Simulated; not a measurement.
Computed with an electronic-structure code, DFT PBE, scalar-relativistic, plane waves, PAW, and for the lanthanide a 4f-in-core norm-conserving potential. Settings: cutoff 660 eV, Γ-centred meshes spaced at most about 0.3 Å⁻¹, and about 0.25 Å⁻¹ or finer for metals (2π included), Gaussian smearing. No spin polarisation.

Each guess is relaxed in cell and atoms at zero pressure, on a coarse mesh first where it starts far from rest and then on a converged one. The steps can't lower the symmetry of the start, but it can rise. Energies are static (0 K, no zero-point motion).

This guess for Nd2C3 isn't its lowest structure:

```yaml
crystal:
  lattice:
    - [4.00423, 0.00000, 0.00000]
    - [-2.00211, 3.46776, 0.00000]
    - [0.00000, 0.00000, 6.26703]
  atoms:
    - { symbol: Nd, position: [0.33333, 0.66667, 0.25000] }
    - { symbol: Nd, position: [0.66667, 0.33333, 0.75000] }
    - { symbol: C, position: [0.25000, 0.25000, 0.00000] }
    - { symbol: C, position: [0.75000, 0.00000, 0.00000] }
    - { symbol: C, position: [0.00000, 0.75000, 0.00000] }
```

Task: What does it relax into?

Result: P321 at 17.4 Å³/atom → P321 at 23.3 Å³/atom. Conventional cell: a = 4.624 Å, c = 6.291 Å. Nd has 3 C at 2.44 Å and 3 C at 3.14 Å; around C lie 2 C at 1.47 Å and 2 Nd at 2.44 Å.

```cif
data_structure
_symmetry_space_group_name_H-M 'P 1'
_symmetry_Int_Tables_number 1
_cell_length_a 4.6238
_cell_length_b 4.6238
_cell_length_c 6.2906
_cell_angle_alpha 90.000
_cell_angle_beta 90.000
_cell_angle_gamma 120.000
_cell_volume 116.47
loop_
_atom_site_label
_atom_site_type_symbol
_atom_site_fract_x
_atom_site_fract_y
_atom_site_fract_z
_atom_site_occupancy
Nd1 Nd 0.33333 0.66667 0.22483 1
Nd2 Nd 0.66667 0.33333 0.77517 1
C1 C 0.18302 0.18302 0.00000 1
C2 C 0.81698 0.00000 0.00000 1
C3 C 0.00000 0.81698 0.00000 1
```

Task: How far does this end lie above the lowest form of Nd2C3 relaxed in the same way, and what is that form?

Result: It lies 0.72 eV/atom above the lowest of the 5 forms computed, a structure that the Crystallography Open Database (COD) lists. Space group I-43d (No. 220), cubic, a = 8.606 Å. Around Nd lie 6 C at 2.63–2.76 Å and 3 C at 2.93 Å; around C lie 1 C at 1.33 Å, 4 Nd at 2.63–2.76 Å and 2 Nd at 2.93 Å. That form has 15.9 Å³/atom and no gap on its mesh, nor has the guess's end. Counting C atoms around Nd (those within 1.25 times the shortest such distance or 1.15 times the sum of covalent radii, 1.27 where that leaves under three; a plus sign parts nearer from farther groups), the guess's end has Nd 3+3 and the lowest form has Nd 9. The guess's end holds C–C units of three or more atoms (shortest 1.47 Å); the lowest form holds C–C pairs (shortest 1.33 Å).

Some types were kept out of the candidates beforehand, so the set may lack a known form.

The lanthanide is trivalent by construction, without f bands, f moments or other valences.
